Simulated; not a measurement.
Input

```yaml
crystal:
  lattice:
    - [2.7607987292, 0.0, 0.0]
    - [-1.3803993646, 2.3909218342, 0.0]
    - [0.0, 0.0, 4.4582]
  atoms:
    - { symbol: Re, position: [0.3333333333, 0.6666666667, 0.25] }
    - { symbol: Re, position: [0.6666666667, 0.3333333333, 0.75] }
hamiltonian:
  xc: rpbe
  pseudopotentials:
    kind: paw
    paw:
      Re: "pseudopotentials/Re.paw"
basis:
  ecutwfc: 420
  fft_grid_basis: typed
kpoints:
  mp_grid: { grid: [13, 13, 7], shift: [0, 0, 0] }
magnetization:
  spin_polarized: false
scf:
  occupations: { method: fermi_dirac, width: 0.1 }
relax:
  max_steps: 60
  f_tol: 0.01
  cell: {}
```

and its output:

```
Engine: dft, x86_64-unknown-linux-gnu
Pseudopotentials: kind: paw
Pseudopotential: Re, paw, valence charge 15, recommended cutoff 420 eV (normal) 
Functional definition: RPBE
  parameter kappa = 0.804
  parameter beta = 0.06672455060314922
  exchange = rpbe_x(kappa = kappa, mu = beta*pi^2/3)
  correlation = pbe_c(beta = beta)
Crystal: 2 atoms, lattice volume = 29.428 Å³
Basis set: ecut = 420 eV, 573 PW (Γ), exchange–correlation on 40×40×60 points (8 copies of the dense FFT grid, shifted against one another)
Bands: 19, of which v1, the nominal top of the filled ones, is band 15 counted from 1 (14 counted from 0)
Symmetry: 24 space group operations
Space group: P63/mmc (ITA 194), of the structure as read, at distance tolerance 3.1e-5 Å
k-points: 84 of 1183
Non-local potential: Re, projectors of the file, l = 0: 3, l = 1: 2, l = 2: 2, l = 3: 1
PAW form: soft (Blöchl's): semilocal exchange-correlation on the pseudo side does not see the compensation charge
PAW frozen core: Re, regenerated for the run's functional, and the local potential with it (the file was generated under x = pbe(κ = 0.804, μ = 0.2195149727645171), c = pbe(β = 0.06672455060314922))
PAW one-centre angular grid: Re, 590 points (default); XC on 64 Gauss nodes
Initial density: superposition of atomic densities (neutral atoms: chi_scale 0, normalization atom), corrected by the library's trained network
Initial wavefunctions: pseudopotential atomic-orbital guess
Functional: x = rpbe, c = pbe(β = 0.06672455060314922)
SCF iter   1: F=—  HF=-21762.017631 eV  |F-HF|=—  |Δ(HF+E_count)|=         —  Δρ=7.85e-3  dr2=6.28e-3  ethr=1.77e-3  ⟨swp⟩=5.2  Hψ=7127  notcnv=0
SCF iter   2: F=—  HF=-21762.020348 eV  |F-HF|=—  |Δ(HF+E_count)|=   2.72e-3  Δρ=4.70e-3  dr2=2.34e-3  ethr=2.09e-5  ⟨swp⟩=1.4  Hψ=2406  notcnv=0
SCF iter   3: F=—  HF=-21762.021670 eV  |F-HF|=—  |Δ(HF+E_count)|=   1.32e-3  Δρ=2.38e-4  dr2=6.29e-6  ethr=7.79e-6  ⟨swp⟩=2.0  Hψ=2191  notcnv=0
SCF iter   4: F=—  HF=-21762.021608 eV  |F-HF|=—  |Δ(HF+E_count)|=   6.12e-5  Δρ=4.37e-5  dr2=2.18e-7  ethr=2.10e-8  ⟨swp⟩=2.2  Hψ=2745  notcnv=0
iter 5 did not close the SCF: its close was put off for the readings that it lacked (scf_convergence_deferred on its scf_iter line)
SCF iter   5: F=-21762.021608 eV  HF=-21762.021608 eV  |F-HF|=3.30e-9  |Δ(HF+E_count)|=   7.58e-8  Δρ=7.36e-6  dr2=9.85e-9  ethr=7.28e-10  ⟨swp⟩=2.7  Hψ=2937  notcnv=0
SCF iter   6: F=-21762.021608 eV  HF=-21762.021608 eV  |F-HF|=3.27e-11  |Δ(HF+E_count)|=   1.16e-9  Δρ=2.18e-6  dr2=4.40e-10  ethr=3.28e-11  ⟨swp⟩=2.0  Hψ=5244  notcnv=0
SCF 1 converged in 6 iterations: F = -21762.021608 eV  dr2 = 4.40e-10
...
iter 1 solved again at ethr=2.17e-8 eV; its pass at ethr=3.10e-3 eV (dr2=6.50e-6 eV) is discarded
SCF iter   1: F=—  HF=-21762.046018 eV  |F-HF|=—  |Δ(HF+E_count)|=         —  Δρ=1.25e-4  dr2=6.20e-7  ethr=2.17e-8  ⟨swp⟩=3.4  Hψ=11243  notcnv=0
SCF iter   2: F=—  HF=-21762.046033 eV  |F-HF|=—  |Δ(HF+E_count)|=   1.41e-5  Δρ=5.86e-5  dr2=1.18e-7  ethr=2.07e-9  ⟨swp⟩=2.2  Hψ=2761  notcnv=0
SCF iter   3: F=—  HF=-21762.046033 eV  |F-HF|=—  |Δ(HF+E_count)|=   2.71e-7  Δρ=5.82e-6  dr2=2.23e-9  ethr=3.92e-10  ⟨swp⟩=2.0  Hψ=2845  notcnv=0
SCF iter   4: F=—  HF=-21762.046033 eV  |F-HF|=—  |Δ(HF+E_count)|=   3.99e-9  Δρ=1.29e-6  dr2=1.36e-10  ethr=7.45e-12  ⟨swp⟩=2.1  Hψ=2659  notcnv=0
iter 5 did not close the SCF: its close was put off for the readings that it lacked (scf_convergence_deferred on its scf_iter line)
SCF iter   5: F=-21762.046033 eV  HF=-21762.046033 eV  |F-HF|=7.28e-12  |Δ(HF+E_count)|=  1.02e-10  Δρ=3.79e-8  dr2=1.43e-13  ethr=1.00e-12  ⟨swp⟩=2.0  Hψ=2199  notcnv=0
SCF iter   6: F=-21762.046033 eV  HF=-21762.046033 eV  |F-HF|=3.64e-12  |Δ(HF+E_count)|=  1.46e-11  Δρ=1.10e-8  dr2=1.05e-14  ethr=1.00e-12  ⟨swp⟩=3.0  Hψ=5654  notcnv=0
SCF 6 converged in 6 iterations: F = -21762.046033 eV  dr2 = 1.05e-14
relax step   6: F+E_penalty+E_count = -21762.04603278 eV  Δ(F+E_penalty+E_count) = -9.565e-4 eV  max|allowed force component| = 1.619e-17 eV/Å  Δτ_max = 0.0000 Å  P = -0.002 GPa  Ω = 30.228 Å³  stress off target by 3.70e-3 GPa  SCF on the basis re-selected at this cell (its energy is not comparable with the rows above)  (6 SCF iters)
basis re-selected at this cell: Δ(F+E_penalty+E_count) = -9.565e-4 eV, ΔP = -0.003 GPa vs the last step (what re-selecting the basis moved, of the pressure what is left beyond the Pulay correction that the steps carried, after the strain that the cell walked since its last selection, with what the two solves' SCF thresholds leave and, on support functions, any second-order correction that the steps lacked; it is no measure of the basis error at this ecutwfc). The dense FFT grid was sized anew with the basis: this SCF ran on 20×20×32 points, the steps before it on 20×20×30, so part of this shift can come from that change (see relax.cell in the input reference). This SCF's stress stands 3.70e-3 GPa from its target on what of the cell is left free (relax.cell.stress_tol is 5.00e-2 GPa) and its largest allowed force component is 1.62e-17 eV/Å (relax.f_tol is 1.00e-2 eV/Å): within both
SCF converged after 6 iterations
Free energy (F): -21762.046033 eV
Harris-Foulkes:  -21762.046033 eV  (|F-HF|=3.64e-12)
Internal energy: -21761.990366 eV  (E = F + TS)
E sigma→0 (E₀):  -21762.018199 eV
Entropy (-TS):   -0.055667 eV (-27.833 meV/atom)
Fermi energy:    23.331691 eV
--- Per-component energies (eV) ---
  E_band       = -161.874552
  E_kinetic    = 1079.847448
  E_local      = -1558.256188  (includes V_loc(G=0)·N_el)
  E_nonlocal   = 95.593816
  E_hartree    = 556.437133
  E_xc         = -808.170250
  E_vxc        = -606.711832  (∫ρ·V_xc dr)
  E_paw        = -17342.821399  (= ΣΔE_a)
  E_vpaw       = -285.221912  (= ΣTr[D̂ρ^β])
  E_aug_tail   = -0.000151  (compensation charges beyond the density's cutoff)
  E_ewald      = -3784.584424
  E_core_change = -0.036350  (= ΣΔE_core)
  E_smearing   = -0.055667  (= −TS)
  E_closure    = 0.000000  (closes the sum)
  Σ components = -21762.046033   (vs F -21762.046033, Δ=0.00e0)
--- Forces (eV/Å), atoms counted from 1 ---
  atom   1  Re     0.00000000     0.00000000     0.00000000
  atom   2  Re     0.00000000    -0.00000000     0.00000000
  max |Σ_I F_I| component: 9.25e-18 eV/Å
--- Stress (GPa, compression-positive) ---
       -0.003700       0.000000       0.000000
        0.000000      -0.003700       0.000000
        0.000000       0.000000       0.001441
  P = ⅓ Tr σ = -0.0020 GPa (-0.020 kbar)
--- Relaxed structure (5 steps of the walk, 4 accepted, 1 SCFs on fresh bases) ---
  F+E_penalty+E_count = -21762.04603278 eV   max|allowed force component| = 1.619e-17 eV/Å   (the final SCF, on the basis selected at the relaxed cell)
  cell:  # Å, volume = 30.2282 Å³
    - [2.7863887275067474, 0.0, 0.0]
    - [-1.3931943637533737, 2.413083422839439, 0.0]
    - [0.0, 0.0, 4.49570989768709]
  atoms:
    - { symbol: Re, position: [0.3333333333333333, 0.6666666666666666, 0.24999999999999997] }
    - { symbol: Re, position: [0.6666666666666666, 0.3333333333333333, 0.75] }
```

A run of the RPBE relaxation behind this (2 atoms in its input) took 2.5 s on 4 threads (processor not recorded). The program was a development build.
